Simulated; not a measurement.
PNO (I2_12_12_1) from a database structure, relaxed with r2SCAN. It is orthorhombic, I2_12_12_1 (No. 24); conventional cell a = 4.446 Å, b = 4.772 Å, c = 7.024 Å, 12.42 Å³ an atom. P has 2 N at 1.56 Å and 2 O at 1.60 Å; N has 2 P at 1.56 Å; O has 2 P at 1.60 Å.

The axes x, y and z are those of this cell:
```
P N O
1.0
    -2.22285    2.38607    3.51222
     2.22285   -2.38607    3.51222
     2.22285    2.38607   -3.51222
P N O
2 2 2
Direct
  0.61094 0.86094 0.75000
  0.88906 0.63906 0.25000
  0.75000 0.89458 0.14458
  0.25000 0.60542 0.35542
  0.87537 0.75000 0.62537
  0.62463 0.25000 0.87463
```

Unstrained: PBE gives an indirect gap of 5.255 eV, from X to Γ; the least direct gap is 5.710 eV at Γ. With r2SCAN the valence top lies at X and the conduction bottom at Γ, 5.811 eV higher; the smallest vertical gap, at Γ, is 6.281 eV. The HSE06 gap is indirect, 6.742 eV (X to Γ), below the direct gap of 7.247 eV at Γ. Meshes: PBE 8×8×8, r2SCAN 8×8×8, HSE06 4×4×4. Strains are changes of length per length, and xy shears are angles. After each strain the atoms were relaxed again with r2SCAN in this cell and within any symmetry left, so distortions that break it or need a larger cell weren't tested; points keep the names that they have in the unstrained zone. The values are computed, spin-unpolarised, and not measurements.

**Question.** Estimate what epitaxial -0.34 % in the xy plane, free normal strain +0.20 % does to the gap.

**Answer.** PBE: the gap goes from 5.255 to 5.250 eV (-0.005 eV). r2SCAN: the gap goes from 5.811 to 5.808 eV (-0.003 eV). HSE06: the gap goes from 6.742 to 6.737 eV (-0.005 eV). The r2SCAN energy rises by 0.1 meV an atom.

**Question.** Apply uniaxial +5.36 % along z, other directions held. How far does the gap move, against the unstrained cell?

**Answer.** PBE: the gap goes from 5.255 to 4.940 eV (-0.315 eV). r2SCAN: the gap goes from 5.811 to 5.521 eV (-0.290 eV). HSE06: the gap goes from 6.742 to 6.559 eV (-0.183 eV). The r2SCAN energy rises by 18.5 meV an atom.

**Question.** Estimate what xy shear, engineering strain (angle) -0.35 % does to the gap.

**Answer.** PBE: the gap goes from 5.255 to 5.254 eV (0.000 eV). r2SCAN: the gap goes from 5.811 to 5.811 eV (0.000 eV). HSE06: the gap goes from 6.742 to 6.742 eV (0.000 eV). The r2SCAN energy rises by 0.0 meV an atom.

The meshes of the hybrids are coarse, so their gaps aren't converged to the digits shown.

Wall times with 6 atoms in the input: PBE single point (4 runs), 5.2 to 9.6 s each; r2SCAN single point (4 runs), 10 to 16 s each; HSE06 single point (4 runs), 26 to 35 s each. They ran on 4 threads of Arm Neoverse V2. Launch command: `dft run input.yaml --threads 4 --pin off --max-ram 4608MiB --backend cpu --events-out ev --progress --plain --runs-dir out`. Each time covers all that its run computed. The hosts were shared, so the times are rough. The program was a development build.
